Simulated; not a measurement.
## Calculated with an electronic-structure code: ThRu2, settings compared

Run with:

```bash
dft run input.yaml --threads 1 --pin off --max-ram 2560MiB --backend cpu --events-out ev --progress --plain --runs-dir out
```

Input:

```yaml
crystal:
  lattice:
    - [0.0, 3.824093, 3.824093]
    - [3.824093, 0.0, 3.824093]
    - [3.824093, 3.824093, 0.0]
  atoms:
    - { symbol: Ru, position: [0.625, 0.625, 0.625] }
    - { symbol: Ru, position: [0.125, 0.625, 0.625] }
    - { symbol: Ru, position: [0.625, 0.625, 0.125] }
    - { symbol: Ru, position: [0.625, 0.125, 0.625] }
    - { symbol: Th, position: [0.0, 0.0, 0.0] }
    - { symbol: Th, position: [0.25, 0.25, 0.25] }
  symmetry: { tolerance: 0.0003 }
kpoints:
  mp_grid: { grid: [4, 4, 4], shift: [0, 0, 0] }
magnetization:
  spin_polarized: false
scf:
  occupations: { method: fermi_dirac }
hamiltonian:
  pseudopotentials: { kind: paw }
  xc: pbe
basis:
  ecutwfc: 420
output:
  forces: true
  stress: true
  eigenvalues: true
```

Origin of the cell: a database entry, scaled a little.

The smearing width isn't typed, so it takes its default of 0.1 eV.

Output of this run (shortened):

```
SCF iter   1: F=—  HF=-49983.922672 eV  Δρ=1.99e-3  dr2=2.83e-3
SCF iter   2: F=—  HF=-49983.926107 eV  Δρ=1.17e-3  dr2=9.11e-4
SCF iter   3: F=—  HF=-49983.926210 eV  Δρ=3.25e-4  dr2=1.67e-4
SCF iter   4: F=—  HF=-49983.926203 eV  Δρ=1.25e-4  dr2=1.10e-5
SCF iter   5: F=—  HF=-49983.926198 eV  Δρ=2.47e-5  dr2=5.92e-7
SCF iter   6: F=-49983.926198 eV  HF=-49983.926198 eV  Δρ=5.78e-6  dr2=2.76e-8
SCF 1 converged in 6 iterations: F = -49983.926198 eV  dr2 = 2.76e-8
SCF converged after 6 iterations
Free energy (F): -49983.926198 eV
Harris-Foulkes:  -49983.926198 eV  (|F-HF|=9.21e-9)
Internal energy: -49983.712317 eV  (E = F + TS)
E sigma→0 (E₀):  -49983.819257 eV
Entropy (-TS):   -0.213881 eV (-35.647 meV/atom)
Fermi energy:    20.230949 eV
--- Per-component energies (eV) ---
  E_band       = -267.593551
  E_kinetic    = 2518.314006
  E_local      = -7289.937189  (includes V_loc(G=0)·N_el)
  E_nonlocal   = 1696.214569
  E_hartree    = 2553.682849
  E_xc         = -1541.639881
  E_vxc        = -1314.468137  (∫ρ·V_xc dr)
  E_paw        = -37944.144356  (= ΣΔE_a)
  E_vpaw       = -985.075485  (= ΣTr[D̂ρ^β])
  E_aug_tail   = -0.000714  (compensation charges beyond the density's cutoff)
  E_ewald      = -9976.201601
  E_smearing   = -0.213881  (= −TS)
  Σ components = -49983.926198   (vs F -49983.926198, Δ=0.00e0)
--- Forces (eV/Å), atoms counted from 1 ---
  atom   1  Ru     0.000000    -0.000000     0.000000
  atom   2  Ru     0.000000    -0.000000     0.000000
  atom   3  Ru     0.000000    -0.000000    -0.000000
  atom   4  Ru     0.000000    -0.000000    -0.000000
  atom   5  Th    -0.000000     0.000000     0.000000
  atom   6  Th    -0.000000     0.000000    -0.000000
  max |Σ_I F_I| component: 3.24e-17 eV/Å
--- Stress (GPa, compression-positive) ---
        1.713448      -0.000000       0.000000
       -0.000000       1.713448       0.000000
        0.000000       0.000000       1.713448
  P = ⅓ Tr σ = 1.7134 GPa (17.134 kbar)
```

The same input was run again with these changes:

1. `scf.lower_state_search` default → standard; `scf.eigensolver.kind` default → davidson; `basis.precision` default → f64
2. `hamiltonian.hubbard` default → { sites: [{ species: Th, l: f, u_eff: 8.0 }], double_counting: fll }; `scf.occupations.method` fermi_dirac → gaussian; `scf.occupations.width` default → 0.05
3. `kpoints.mp_grid.shift` [0, 0, 0] → [0.5, 0.5, 0.5]
4. `hamiltonian.xc` pbe → r2scan; `scf.occupations.method` fermi_dirac → methfessel_paxton; `scf.occupations.width` default → 0.005; `basis.xc_grid` default → 4

| run | end | SCF iterations | P (GPa) | max force component (eV/Å) | moment (μB) | ΔE(σ→0) (meV/atom) |
| --- | --- | --- | --- | --- | --- | --- |
| base | converged | 6 | 1.71 | 0.000 | – | 0 |
| 1 | converged | 6 | 1.71 | 0.000 | – | 0.00 |
| 2 | converged | 9 | 10.50 | 0.000 | – | – |
| 3 | converged | 6 | 1.56 | 0.001 | – | -4.05 |
| 4 | converged | 8 | -0.85 | 0.000 | – | – |

Energies are compared only where functional, datasets, charge and starting cell are the same.

Caveats of the base run: no moments, though an odd count or open d shells may carry them; no spin-orbit coupling, though heavy elements are present; the k mesh is coarse if the cell is a metal.

Run 3: the k mesh keeps only part of the crystal's symmetry.
Run 4: the cutoff lies below the datasets' advice.

Time of the base run: 4.2 s on 1 thread of Intel(R) Xeon(R) Platinum 8375C CPU @ 2.90GHz (Ice Lake), with other jobs on the host, peak memory 0.43 GiB, from the program's own first density.
